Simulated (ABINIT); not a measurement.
# Cu3Pt (Pm-3m) in ABINIT: band structure with PBEsol

Aim: the band structure of Cu3Pt with PBEsol.

All numbers are computed with ABINIT 10.8.3 (patched build); they aren't measurements. Logs are shortened: lines on timing, memory, paths and dates and some standing lists are left out, and cuts for length are marked. The log counts tension as positive stress, the text compression.

### Step 1. The structure

The structure is cubic, space group Pm-3m (No. 221). Conventional cell: a = 3.710 Å, b = 3.710 Å, c = 3.710 Å, α = 90.00°, β = 90.00°, γ = 90.00°. Pt (site symmetry m-3m) is surrounded by 12 Cu at 2.62 Å. Around Cu (site symmetry 4/mmm) lie 4 Pt at 2.62 Å and 8 Cu at 2.62 Å.

### Step 2. Band structure, PBEsol

Input file run.abi:

```
ndtset 2

pp_dirpath "./"
pseudos "Pt.upf, Cu.upf"

acell 3*1.0
rprim
     7.0108839224     0.0000000000     0.0000000000
     0.0000000000     7.0108839224     0.0000000000
     0.0000000000     0.0000000000     7.0108839224
ntypat 2
znucl 78 29
natom 4
typat 1 2 2 2
xred
     0.0000000000     0.0000000000     0.0000000000
     0.5000000000     0.5000000000     0.0000000000
     0.5000000000     0.0000000000     0.5000000000
     0.0000000000     0.5000000000     0.5000000000

ecut 46.0

ixc -116133

occopt 3
tsmear 0.05 eV

nstep 100

iomode 3
prtwf 0
prteig 0
prtebands 0
enunit 1
prtden1 1

kptopt1 1
ngkpt1 7 7 7
nshiftk1 1
shiftk1 0.0 0.0 0.0
nband1 45
tolvrs1 1.0e-10

iscf2 -2
getden2 1
nband2 51
nbdbuf2 4
tolwfr2 1.0e-11
kptopt2 -5
ndivsm2 6
prteig2 1
prtvol2 -3
kptbounds2
     0.0000000000     0.0000000000     0.0000000000
     0.0000000000     0.5000000000     0.0000000000
     0.5000000000     0.5000000000     0.0000000000
     0.0000000000     0.0000000000     0.0000000000
     0.5000000000     0.5000000000     0.5000000000
     0.0000000000     0.5000000000     0.0000000000
```

Potentials or basis: PseudoDojo NC SR PBEsol v0.4.1 standard.

The run is started by

```sh
abinit run.abi > log 2>&1
```

run.abo:

```text
.Version 10.8.3 of ABINIT
 DATASET    1 : space group Pm -3 m (#221); Bravais cP (primitive cubic)
================================================================================
 Values of the parameters that define the memory need for DATASET  1.
     intxc =       0    ionmov =       0      iscf =       7    lmnmax =       8
     lnmax =       8     mgfft =      45  mpssoang =       4    mqgrid =    3001
     natom =       4  nloc_mem =       1    nspden =       1   nspinor =       1
    nsppol =       1      nsym =      48    n1xccc =    2501    ntypat =       2
    occopt =       3   xclevel =       2
       mpw =        5163          nfft =       91125          nkpt =          20
================================================================================
================================================================================

 DATASET    2 : space group Pm -3 m (#221); Bravais cP (primitive cubic)
================================================================================
 Values of the parameters that define the memory need for DATASET  2.
     intxc =       0    ionmov =       0      iscf =      -2    lmnmax =       8
     lnmax =       8     mgfft =      45  mpssoang =       4    mqgrid =    3001
     natom =       4  nloc_mem =       1    nspden =       1   nspinor =       1
    nsppol =       1      nsym =      48    n1xccc =    2501    ntypat =       2
    occopt =       3   xclevel =       2
       mpw =        5168          nfft =       91125          nkpt =          39
================================================================================
================================================================================

--------------------------------------------------------------------------------
------------- Echo of variables that govern the present computation ------------
--------------------------------------------------------------------------------
 -outvars: echo values of preprocessed input variables --------
            acell      1.0000000000E+00  1.0000000000E+00  1.0000000000E+00 Bohr
              amu      1.95080000E+02  6.35460000E+01
             ecut      4.60000000E+01 Hartree
           enunit           1
           getden1          0
           getden2          1
             iscf1          7
             iscf2         -2
              ixc     -116133
           jdtset        1    2
           kptopt1          1
           kptopt2         -5
         kptrlatt        7    0    0      0    7    0      0    0    7
          kptrlen1     4.90761875E+01
          kptrlen2     3.00000000E+01
            natom           4
            nband1         45
            nband2         51
           nbdbuf1          0
           nbdbuf2          4
           ndtset           2
           ndivsm1          0
           ndivsm2          6
            ngfft          45      45      45
             nkpt1         20
             nkpt2         39
            nstep         100
             nsym          48
           ntypat           2
           occopt           3
        prtebands           0
           prteig1          0
           prteig2          1
           prtvol1          0
           prtvol2         -3
            prtwf           0
            rprim      7.0108839224E+00  0.0000000000E+00  0.0000000000E+00
                       0.0000000000E+00  7.0108839224E+00  0.0000000000E+00
                       0.0000000000E+00  0.0000000000E+00  7.0108839224E+00
           shiftk1     0.00000000E+00  0.00000000E+00  0.00000000E+00
           shiftk2     5.00000000E-01  5.00000000E-01  5.00000000E-01
          spgroup         221
           tolvrs1     1.00000000E-10
           tolvrs2     0.00000000E+00
[... 235 lines left out ...]
 -3.6976E+00 -3.6972E+00 -3.6972E+00 -3.1908E+00 -2.1388E+00 -2.1388E+00
 -2.1388E+00 -2.1376E+00 -2.1376E+00 -2.1376E+00 -2.1368E+00 -2.1368E+00
 -2.1368E+00 -1.5044E+00 -1.5044E+00 -1.5044E+00  7.0927E-02  2.1322E-01
  2.1322E-01  2.4536E-01  2.4536E-01  2.4536E-01  2.5385E-01  3.1596E-01
  3.1596E-01  3.1596E-01  3.4960E-01  3.4960E-01  3.6653E-01  3.7139E-01
  3.7139E-01  3.7139E-01  3.9036E-01  3.9036E-01  4.1002E-01  4.1002E-01
[... 635 lines left out ...]
  1.61E-12  5.35E-12  2.67E-12  6.45E-12  2.26E-12  1.53E-12  3.70E-12  6.66E-12
  5.35E-12  6.80E-12  5.42E-12  1.88E-12  4.44E-12  3.66E-12  7.28E-12  6.03E-12
  6.77E-12  5.75E-12  3.95E-12  9.45E-12  6.66E-12  8.30E-12  8.69E-12  1.60E-12
  5.28E-12  1.72E-12  2.69E-12  5.29E-12  3.69E-12  4.96E-12  9.65E-12  4.90E-12
  3.50E-11  8.09E-12  2.70E-06
 -3.6975E+00 -3.6974E+00 -3.6972E+00 -3.1908E+00 -2.1384E+00 -2.1384E+00
 -2.1379E+00 -2.1377E+00 -2.1377E+00 -2.1377E+00 -2.1376E+00 -2.1370E+00
 -2.1370E+00 -1.5047E+00 -1.5044E+00 -1.5044E+00  1.5865E-01  1.8828E-01
  2.4164E-01  2.6507E-01  2.7617E-01  2.7617E-01  2.8162E-01  2.9415E-01
  3.0182E-01  3.0182E-01  3.2932E-01  3.3033E-01  3.4020E-01  3.4020E-01
  3.4439E-01  3.4871E-01  3.4871E-01  3.5612E-01  3.5995E-01  3.7142E-01
  3.7509E-01  4.0834E-01  6.5545E-01  6.5545E-01  6.8794E-01  6.8794E-01
  6.9094E-01  7.2148E-01  7.4926E-01  8.2050E-01  1.0364E+00  1.0425E+00
  1.0425E+00  1.0471E+00  1.0473E+00

--- !ResultsGS
iteration_state: {dtset: 2, }
comment   : Summary of ground state results
lattice_vectors:
- [  7.0108839,   0.0000000,   0.0000000, ]
- [  0.0000000,   7.0108839,   0.0000000, ]
- [  0.0000000,   0.0000000,   7.0108839, ]
lattice_lengths: [   7.01088,    7.01088,    7.01088, ]
lattice_angles: [ 90.000,  90.000,  90.000, ] # degrees, (23, 13, 12)
lattice_volume:   3.4460243E+02
convergence: {deltae:  0.000E+00, res2:  0.000E+00, residm:  9.996E-12, diffor:  0.000E+00, }
etotal    :  -6.98949093E+02
entropy   :   0.00000000E+00
fermie    :   4.13579453E-01
cartesian_stress_tensor: null
pressure_GPa: null
xred      :
- [  0.0000E+00,   0.0000E+00,   0.0000E+00, Pt]
- [  5.0000E-01,   5.0000E-01,   0.0000E+00, Cu]
- [  5.0000E-01,   0.0000E+00,   5.0000E-01, Cu]
- [  0.0000E+00,   5.0000E-01,   5.0000E-01, Cu]
cartesian_forces: null
force_length_stats: {min: null, max: null, mean: null, }
...

 Integrated electronic density in atomic spheres:
 ------------------------------------------------
 Atom  Sphere_radius  Integrated_density
    1        2.00000         14.50069822
    2        2.00000         17.33304831
    3        2.00000         17.33304831
    4        2.00000         17.33304831
================================================================================

 ----iterations are completed or convergence reached----

 Mean square residual over all n,k,spin=   52.194E-13; max=  99.965E-13
 reduced coordinates (array xred) for    4 atoms
       0.000000000000      0.000000000000      0.000000000000
       0.500000000000      0.500000000000      0.000000000000
       0.500000000000      0.000000000000      0.500000000000
       0.000000000000      0.500000000000      0.500000000000

 cartesian coordinates (angstrom) at end:
    1      0.00000000000000     0.00000000000000     0.00000000000000
    2      1.85499999875170     1.85499999875170     0.00000000000000
    3      1.85499999875170     0.00000000000000     1.85499999875170
    4      0.00000000000000     1.85499999875170     1.85499999875170
 length scales=  1.000000000000  1.000000000000  1.000000000000 bohr
              =  0.529177210544  0.529177210544  0.529177210544 angstroms
 Eigenvalues (   eV  ) for nkpt=  39  k points:
 kpt#   1, nband= 51, wtk=  1.00000, kpt=  0.0000  0.0000  0.0000 (reduced coord)
-100.61652 -100.60678 -100.60678  -86.82704  -58.19971  -58.19971  -58.19971  -58.16736
 -58.16736  -58.16736  -58.14503  -58.14503  -58.14503  -40.93795  -40.93795  -40.93795
   1.93003    5.80210    5.80210    6.67657    6.67657    6.67657    6.90748    8.59761
   8.59761    8.59761    9.51310    9.51310    9.97372   10.10600   10.10600   10.10600
  10.62211   10.62211   11.15732   11.15732   11.15732   13.01101   13.01101   13.01101
  18.34607   20.01479   20.01479   22.76442   22.76442   22.76442   25.21092   25.21092
  25.21092   30.20462   30.22197
 kpt#   2, nband= 51, wtk=  1.00000, kpt=  0.0000  0.0833  0.0000 (reduced coord)
-100.61637 -100.60693 -100.60678  -86.82704  -58.19917  -58.19917  -58.19880  -58.16749
 -58.16749  -58.16738  -58.14597  -58.14543  -58.14543  -40.93850  -40.93796  -40.93796
   2.01713    5.84165    5.84383    6.70166    6.70647    6.70647    6.92996    8.56892
   8.61945    8.61945    9.48882    9.52117    9.95144   10.01197   10.01197   10.10606
  10.56528   10.59150   10.93283   10.93283   11.15399   12.58062   13.35136   13.35136
  18.58078   19.92306   20.37955   22.71288   22.75114   22.75114   24.72968   24.99913
  24.99913   29.93516   30.64195
 kpt#   3, nband= 51, wtk=  1.00000, kpt=  0.0000  0.1667  0.0000 (reduced coord)
[... 281 lines left out ...]
 -58.17038  -58.16820  -58.16472  -58.15168  -58.15107  -40.94617  -40.93842  -40.93832
   4.41036    5.16994    6.63144    7.23166    7.42430    7.55456    7.69519    8.01752
   8.14175    8.24027    8.84155    8.89549    9.22830    9.35579    9.36937    9.40501
   9.61994    9.78073    9.83693   10.08962   10.20572   11.00774   17.39959   17.49351
  17.73255   17.89957   19.88466   20.67191   21.17084   22.65405   26.57442   27.40767
  28.32441   28.44309   28.70701
 kpt#  39, nband= 51, wtk=  1.00000, kpt=  0.0000  0.5000  0.0000 (reduced coord)
-100.61326 -100.61002 -100.60677  -86.82698  -58.18966  -58.18966  -58.17504  -58.17114
 -58.17114  -58.17020  -58.16772  -58.15119  -58.15119  -40.94626  -40.93810  -40.93810
   4.31717    5.12347    6.57531    7.21280    7.51503    7.51503    7.66329    8.00428
   8.21297    8.21297    8.96116    8.98879    9.25718    9.25718    9.37125    9.48883
   9.48883    9.69061    9.79464   10.10682   10.20665   11.11150   17.83569   17.83569
  18.71981   18.71981   18.80150   19.63256   20.38850   22.32706   28.20255   28.36871
  28.36871   28.49427   28.49865

== END DATASET(S) ==============================================================
================================================================================

 -outvars: echo values of variables after computation  --------
            acell      1.0000000000E+00  1.0000000000E+00  1.0000000000E+00 Bohr
           etotal1    -6.9894909298E+02
            fcart1    -0.0000000000E+00 -0.0000000000E+00 -0.0000000000E+00
                      -0.0000000000E+00 -0.0000000000E+00 -0.0000000000E+00
                      -0.0000000000E+00 -0.0000000000E+00 -0.0000000000E+00
                      -0.0000000000E+00 -0.0000000000E+00 -0.0000000000E+00
            rprim      7.0108839224E+00  0.0000000000E+00  0.0000000000E+00
                       0.0000000000E+00  7.0108839224E+00  0.0000000000E+00
                       0.0000000000E+00  0.0000000000E+00  7.0108839224E+00
           strten1     2.1913167154E-04  2.1913167154E-04  2.1913167154E-04
                       0.0000000000E+00  0.0000000000E+00  0.0000000000E+00
           xangst      0.0000000000E+00  0.0000000000E+00  0.0000000000E+00
                       1.8549999988E+00  1.8549999988E+00  0.0000000000E+00
                       1.8549999988E+00  0.0000000000E+00  1.8549999988E+00
                       0.0000000000E+00  1.8549999988E+00  1.8549999988E+00
             xred      0.0000000000E+00  0.0000000000E+00  0.0000000000E+00
                       5.0000000000E-01  5.0000000000E-01  0.0000000000E+00
                       5.0000000000E-01  0.0000000000E+00  5.0000000000E-01
                       0.0000000000E+00  5.0000000000E-01  5.0000000000E-01
 Calculation completed.
```

Wall time 9.2 min (1 thread of Arm Neoverse V1, shared host); peak memory 0.22 GiB.

What came out:

```yaml
Free_energy: -19019.3737 eV
Pressure: -6.4 GPa
Band_gap_on_the_k_mesh: none (metal or under the smearing width)
Valence_electrons_inside_the_program's_atomic_spheres: Pt 14.50; Cu 17.33
```

Levels at the corners of the path, in eV from the Fermi level:
```tsv
point	band 36	band 37	band 38	band 39	band 40	band 41
Γ	-0.10	-0.10	1.76	1.76	1.76	7.09
X	-1.15	-1.05	-0.14	6.58	6.58	7.47
M	-1.47	-0.06	-0.06	0.80	1.73	9.03
Γ	-0.10	-0.10	1.76	1.76	1.76	7.09
R	-0.50	-0.50	-0.50	-0.50	-0.50	3.72
X	-1.15	-1.05	-0.14	6.58	6.58	7.47
```

Caveat: spin-orbit coupling is left out, which moves the levels of the heavy elements.
